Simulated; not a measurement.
TiRh, 2 atoms in the cell. It takes space group Pm-3m (No. 221, cubic). The conventional cell has a = 3.115 Å, b = 3.115 Å, c = 3.115 Å, α = 90.00°, β = 90.00°, γ = 90.00°. Rh (site symmetry m-3m) has 8 Ti at 2.70 Å as nearest neighbours. Ti (site symmetry m-3m) has 8 Rh at 2.70 Å as nearest neighbours. The cell comes from a database or a generator and needn't be the stable form of this composition.

```yaml
Program: an electronic-structure code
Task: single point
Functional: PBE
Potentials_or_basis: all-electron LAPW, scalar-relativistic
Cutoff: 263 eV (chosen from the basis error)
Basis_error_allowed: 0.001 eV/atom
k_mesh: 9 × 9 × 9
Occupations: gaussian, width 0.05 eV
Spin: no spin polarisation
```

Potentials or basis: all-electron LAPW, scalar-relativistic.

Launch:

```bash
$ dft run input.yaml --threads 1 --pin off --max-ram 3072MiB --backend cpu --events-out ev --progress --plain --runs-dir out
```

Hardware: 1 thread of Arm Neoverse V2, with other jobs on the host.

How long does it take, and how much memory?

Run time: 9.1 s on 1 thread of Arm Neoverse V2, with other jobs on the host, peak memory 0.3 GiB. Counts: scf iterations 9, plane waves 257, k points 35, bands 24.
